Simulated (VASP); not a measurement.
# AgI: effective masses

AgI, P6_3mc (no. 186), 4 atoms in the cell. TB-mBJ, spin-orbit coupling, effective masses by finite differences; PAW potentials I, Ag (PBE set).

Step in k (1/Å): 0.01.

## Input

INCAR.step1:
```
SYSTEM = AgI
PREC = Accurate
ENCUT = 350
EDIFF = 1E-8
ISMEAR = 0
SIGMA = 0.02
LASPH = .True.
LREAL = .False.
ALGO = Normal
NELM = 120
LWAVE = .True.
LCHARG = .False.
NBANDS = 50
KPAR = 4
METAGGA = MBJ
LSORBIT = .True.
GGA_COMPAT = .False.
MAGMOM = 12*0
LMAXMIX = 4
```

INCAR.step2, as INCAR.step1 but for:
```
+ ISTART = 1
+ LORBIT = 10
```

INCAR.step3, as INCAR.step2 but for:
```
- LWAVE = .True.
+ LWAVE = .False.
```

KPOINTS:
```
Automatic mesh
0
Gamma
  5 5 3
  0 0 0
```

KPOINTS_OPT.step1:
```
path GMKGALHA,LM,KH
16
line-mode
reciprocal
 0.0000000000  0.0000000000  0.0000000000  G
 0.5000000000  0.0000000000  0.0000000000  M

 0.5000000000  0.0000000000  0.0000000000  M
 0.3333333333  0.3333333333  0.0000000000  K

 0.3333333333  0.3333333333  0.0000000000  K
 0.0000000000  0.0000000000  0.0000000000  G

 0.0000000000  0.0000000000  0.0000000000  G
 0.0000000000  0.0000000000  0.5000000000  A

 0.0000000000  0.0000000000  0.5000000000  A
 0.5000000000  0.0000000000  0.5000000000  L

 0.5000000000  0.0000000000  0.5000000000  L
 0.3333333333  0.3333333333  0.5000000000  H

 0.3333333333  0.3333333333  0.5000000000  H
 0.0000000000  0.0000000000  0.5000000000  A

 0.5000000000  0.0000000000  0.5000000000  L
 0.5000000000  0.0000000000  0.0000000000  M

 0.3333333333  0.3333333333  0.0000000000  K
 0.3333333333  0.3333333333  0.5000000000  H
```

KPOINTS_OPT.step2:
```
band edges and their surroundings
46
Reciprocal
  0.0000000000   0.0000000000   0.0000000000 1
  0.0219156357  -0.0109578178   0.0000000000 1
 -0.0219156357   0.0109578178   0.0000000000 1
  0.0000000000   0.0189794972   0.0000000000 1
  0.0000000000  -0.0189794972   0.0000000000 1
  0.0000000000   0.0000000000   0.0359053552 1
  0.0000000000   0.0000000000  -0.0359053552 1
  0.0219156357   0.0080216794   0.0000000000 1
  0.0219156357  -0.0299373151   0.0000000000 1
 -0.0219156357   0.0299373151   0.0000000000 1
 -0.0219156357  -0.0080216794   0.0000000000 1
  0.0219156357  -0.0109578178   0.0359053552 1
[... 25 lines left out ...]
 -0.0219156357   0.0109578178  -0.0359053552 1
  0.0000000000   0.0189794972   0.0359053552 1
  0.0000000000   0.0189794972  -0.0359053552 1
  0.0000000000  -0.0189794972   0.0359053552 1
  0.0000000000  -0.0189794972  -0.0359053552 1
  0.0154966946   0.0056721839   0.0000000000 1
 -0.0154966946  -0.0056721839   0.0000000000 1
  0.0126529981   0.0046313188   0.0207299665 1
 -0.0126529981  -0.0046313188  -0.0207299665 1
```

KPOINTS_OPT.step3:
```
band edges and their surroundings
46
Reciprocal
  0.0000000000   0.0000000000   0.0000000000 1
  0.0073052119  -0.0036526059   0.0000000000 1
 -0.0073052119   0.0036526059   0.0000000000 1
  0.0000000000   0.0063264991   0.0000000000 1
  0.0000000000  -0.0063264991   0.0000000000 1
  0.0000000000   0.0000000000   0.0119684517 1
  0.0000000000   0.0000000000  -0.0119684517 1
  0.0073052119   0.0026738931   0.0000000000 1
  0.0073052119  -0.0099791050   0.0000000000 1
 -0.0073052119   0.0099791050   0.0000000000 1
 -0.0073052119  -0.0026738931   0.0000000000 1
  0.0073052119  -0.0036526059   0.0119684517 1
[... 25 lines left out ...]
 -0.0073052119   0.0036526059  -0.0119684517 1
  0.0000000000   0.0063264991   0.0119684517 1
  0.0000000000   0.0063264991  -0.0119684517 1
  0.0000000000  -0.0063264991   0.0119684517 1
  0.0000000000  -0.0063264991  -0.0119684517 1
  0.0051655649   0.0018907280   0.0000000000 1
 -0.0051655649  -0.0018907280   0.0000000000 1
  0.0042176660   0.0015437729   0.0069099888 1
 -0.0042176660  -0.0015437729  -0.0069099888 1
```

POSCAR:
```
AgI
1.0
    4.5900000000      0.0000000000      0.0000000000
   -2.2950000000      3.9750566034      0.0000000000
    0.0000000000      0.0000000000      7.5200000000
I Ag
2 2
Direct
    0.3333333333      0.6666666667      0.5000000000
    0.6666666667      0.3333333333      0.0000000000
    0.3333333333      0.6666666667      0.1300000000
    0.6666666667      0.3333333333      0.6300000000
```

Commands (each step's output is kept before the next begins):
```
cat potpaw_PBE.64/I/POTCAR potpaw_PBE.64/Ag/POTCAR > POTCAR
cp INCAR.step1 INCAR
cp KPOINTS_OPT.step1 KPOINTS_OPT
mpirun -np 4 vasp_ncl > vasp.out
cp INCAR.step2 INCAR
cp KPOINTS_OPT.step2 KPOINTS_OPT
mpirun -np 4 vasp_ncl > vasp.out
cp INCAR.step3 INCAR
cp KPOINTS_OPT.step3 KPOINTS_OPT
mpirun -np 4 vasp_ncl > vasp.out
```

## Result

- Electron density-of-states mass, one valley: 0.279
- Hole density-of-states mass, one valley: 0.705
- Gap between the edges (eV): 2.56

Hole masses (free-electron masses) by Cartesian direction:

| Band | From the edge (eV) | x | y | z | 110 | 111 |
|---|---|---|---|---|---|---|
| 36 | 0.000 | 0.490 | 0.490 | 1.460 | 0.490 | 0.631 |
| 34 | 0.014 | 0.863 | 0.862 | 0.343 | 0.863 | 0.572 |
| 32 | 0.528 | 1.619 | 1.618 | 0.802 | 1.619 | 1.210 |

Electron masses (free-electron masses) by Cartesian direction:

| Band | From the edge (eV) | x | y | z | 110 | 111 |
|---|---|---|---|---|---|---|
| 37 | 0.000 | 0.291 | 0.291 | 0.256 | 0.291 | 0.278 |

The valence top lies at (0, 0, 0) in units of the reciprocal lattice; its principal masses are 1.460, 0.490, 0.490.

The conduction bottom lies at (0, 0, 0) in units of the reciprocal lattice; its principal masses are 0.291, 0.291, 0.256.

Limits: very small steps in k measure the noise of the levels more than their curvature.

VASP 6.6.1 took 770 s on 4 cores (Intel Xeon Platinum 8488C (Sapphire Rapids)), a shared host.
